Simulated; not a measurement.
# GdOF with kpoints.mp_grid.grid, scf.occupations.method, scf.occupations.width changed

All numbers are calculated (PBE+U (Gd 6 eV), collinear spin, no spin-orbit coupling; PAW set soft_2, 420 eV, k-mesh 6×6×6), not measured. These are the settings of the reference run.

Cell:

```xyz
6
Lattice="1.9478 1.1246 6.5040 -1.9478 1.1246 6.5040 0.0000 -2.2491 6.5040" Properties=species:S:1:pos:R:3 pbc="T T T"
F     0.0000    0.0000    7.2249
F     0.0000    0.0000   12.2872
Gd    0.0000    0.0000    4.6991
Gd    0.0000    0.0000   14.8130
O     0.0000    0.0000    2.3842
O     0.0000    0.0000   17.1279
```

The reference run of this cell is solved again as a single point with these keys changed:

| key | reference run | changed run |
| --- | --- | --- |
| kpoints.mp_grid.grid | [6, 6, 6] | [3, 3, 3] |
| scf.occupations.method | gaussian | cold |
| scf.occupations.width | 0.02 | 0.2 |

Question: How does the changed run end?

Answer: 

```
                                    quantity  reference run  changed run
energy, changed less reference (meV an atom)              0         -0.2
                              pressure (GPa)            0.0          0.0
                        largest force (eV/Å)           0.00         0.01
                        gap on the mesh (eV)           4.63         4.63
                     moment of the cell (μB)          14.00        14.00
```

The results hardly move, so these settings together matter little here. It took 17 iterations.

Caveats: the reference run: open f or d shells may hold a state above the lowest; a single point, atoms not relaxed again; semilocal functionals make gaps too small and can close them.

Cost: of two timed runs behind this (inputs of 6 atoms), the shorter took 1.1 s of wall time and the longer 15 s, on 8 threads of Intel Xeon 6975P-C (Granite Rapids). For example: PBE+U cell relaxation, 15 s. Launch command: `dft run input.yaml --threads 8 --pin off --max-ram 14336MiB --backend cpu --events-out ev --progress --plain --runs-dir out`. The hosts were shared with other jobs. The program was a development build.
